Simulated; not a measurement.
**V: what changed settings do**

All trials start from this input:

```yaml
crystal:
  lattice:
    - [-1.513, 1.513, 1.513]
    - [1.513, -1.513, 1.513]
    - [1.513, 1.513, -1.513]
  atoms:
    - { symbol: V, position: [0.0, 0.0, 0.0], spin: 2.0 }
basis:
  ecutwfc: 420
kpoints:
  mp_grid: { grid: [6, 6, 6] }
hamiltonian:
  xc: pbe
scf:
  occupations: { method: gaussian, width: 0.1 }
  lower_state_search: "off"
output:
  forces: true
  stress: true
  eigenvalues: true
  populations: true
magnetization:
  spin_polarized: true
```

Command:

```bash
dft run input.yaml --threads 1 --pin off --max-ram 1331MiB --backend cpu --events-out ev --progress --plain --runs-dir out
```

The run converges in 13 SCF iterations on 16 irreducible k-points: pressure -3.65 GPa, no gap, cell moment 0.62 μB.

These settings were drawn at random to show what each does; none of the numbers is a converged property of the crystal. Each trial's input is given as a difference from the reference's; energies are extrapolated to zero smearing where there is one, and pressure is positive in compression.

Trial 1:

```diff
 crystal:
   atoms:
-    - { symbol: V, position: [0.0, 0.0, 0.0], spin: 2.0 }
+    - { symbol: V, position: [0.0, 0.0, 0.0], spin: 0.51 }
+  symmetry: { time_reversal: false }
 hamiltonian:
+  dispersion: none
```

The program refuses the input:

```text
Error: inconsistent input (crystal.symmetry.time_reversal, crystal.symmetry.detect): time_reversal: false is refused where crystal.symmetry.detect is not typed false — with detection left on, false cannot take time reversal from the run: detection, or the section that takes its place, decides whether it is kept …
```

Next try, with these keys changed back:

```diff
 crystal:
-  symmetry: { time_reversal: false }
```

The run converges in 12 SCF iterations on 16 irreducible k-points: pressure -3.65 GPa, no gap, cell moment 0.62 μB.

Trial 2:

```diff
 crystal:
   atoms:
-    - { symbol: V, position: [0.0, 0.0, 0.0], spin: 2.0 }
+    - { symbol: V, position: [0.0, 0.0, 0.0], spin: 0.51 }
 kpoints:
-  mp_grid: { grid: [6, 6, 6] }
+  mp_grid: { grid: [7, 4, 4] }
```

The run converges in 19 SCF iterations on 37 irreducible k-points: energy 76.3 meV per atom below the reference, pressure -5.36 GPa, no gap, cell moment 0.00 μB. It warns that the starting moments were lost; that the mesh lowers the symmetry.

Trial 3:

```diff
 crystal:
   atoms:
-    - { symbol: V, position: [0.0, 0.0, 0.0], spin: 2.0 }
+    - { symbol: V, position: [0.0, 0.0, 0.0], spin: 0.51 }
 hamiltonian:
-  xc: pbe
+  xc: pbesol
+  dispersion: d3bjatm
 scf:
+  n_extra_bands: 12
+  mixing: { beta: 0.056, preconditioner: kerker }
+  max_iter: 30
+  convergence: { dr2_threshold: "1e-11 eV" }
```

The run converges in 17 SCF iterations on 16 irreducible k-points: pressure -16.28 GPa, no gap, cell moment 0.60 μB.

Trial 4:

```diff
 crystal:
   atoms:
-    - { symbol: V, position: [0.0, 0.0, 0.0], spin: 2.0 }
+    - { symbol: V, position: [0.0, 0.0, 0.0], spin: 0.51 }
 scf:
-  occupations: { method: gaussian, width: 0.1 }
+  occupations: { method: tetrahedron_uncorrected }
```

The run converges in 14 SCF iterations on 16 irreducible k-points: energy 85.1 meV per atom above the reference, pressure -1.60 GPa, no gap, cell moment 0.58 μB. It warns that the printed bands weren't solved further after the SCF.

Trial 5:

```diff
 crystal:
   atoms:
-    - { symbol: V, position: [0.0, 0.0, 0.0], spin: 2.0 }
+    - { symbol: V, position: [0.0, 0.0, 0.0], spin: 0.51 }
 hamiltonian:
-  xc: pbe
+  xc: pbesol
 scf:
-  occupations: { method: gaussian, width: 0.1 }
+  occupations: { method: cold, width: 0.03 }
```

The run converges in 13 SCF iterations on 16 irreducible k-points: pressure -10.57 GPa, no gap, cell moment 0.64 μB. It warns that the state wasn't tested for a lower one.

Trial 6 (the one atom moved, which only shifts the crystal as a whole):

```diff
 crystal:
   atoms:
-    - { symbol: V, position: [0.0, 0.0, 0.0], spin: 2.0 }
+    - { symbol: V, position: [0.1652346332, 0.0, 0.1652346332], spin: 0.51 }
 kpoints:
-  mp_grid: { grid: [6, 6, 6] }
+  mp_grid: { grid: [2, 2, 2], shift: [0.21, 0.3, 0.39] }
 hamiltonian:
-  xc: pbe
+  xc: blyp
+  dispersion: none
 scf:
-  occupations: { method: gaussian, width: 0.1 }
-  lower_state_search: "off"
+  occupations: { method: methfessel_paxton, width: "0.01 Ry" }
+  max_iter: 80
+  convergence: { dr2_threshold: "1e-11 eV" }
+  self_checks: high
 output:
-  stress: true
+  stress: false
```

The run converges in 16 SCF iterations on 8 irreducible k-points: no gap, cell moment 1.01 μB. It warns that the state wasn't tested for a lower one; that the mesh lowers the symmetry.

Trial 7:

```diff
 crystal:
   atoms:
-    - { symbol: V, position: [0.0, 0.0, 0.0], spin: 2.0 }
+    - { symbol: V, position: [0.0, 0.0, 0.0], spin: 0.51 }
 hamiltonian:
-  xc: pbe
+  xc: lda
 output:
+  optics: { e_range: [0, 10], sigma: 0.2 }
```

The run converges in 12 SCF iterations on 16 irreducible k-points: pressure -16.17 GPa, no gap, cell moment 0.58 μB. It warns that optics were asked on partly filled bands.

Trial 8:

```diff
 crystal:
   atoms:
-    - { symbol: V, position: [0.0, 0.0, 0.0], spin: 2.0 }
+    - { symbol: V, position: [0.0, 0.0, 0.0], spin: 0.51 }
 basis:
-  ecutwfc: 420
+  ecutwfc: 170
+  xc_grid: 1
 kpoints:
-  mp_grid: { grid: [6, 6, 6] }
+  mp_grid: { grid: [3, 5, 4] }
```

The run converges in 18 SCF iterations on 31 irreducible k-points: energy 17.04 eV per atom above the reference, pressure -58.44 GPa (unreliable at so low a cutoff), no gap, cell moment 0.00 μB. It warns that the cutoff lies under the recommended one, 420 eV for these potentials; that the model core charge isn't resolved on the dense grid; that the starting moments were lost; that the mesh lowers the symmetry.

Wall-clock times, where recorded: PBEsol single point, 2.2 s; PBE single point (5 runs), 1.7 to 4.6 s each; PBEsol+D3(BJ)+ATM single point, 2.6 s; BLYP single point, 3.2 s; LDA single point, 15 s. They ran on one thread (processor not recorded). Each time covers all that its run computed. The program was a development build.
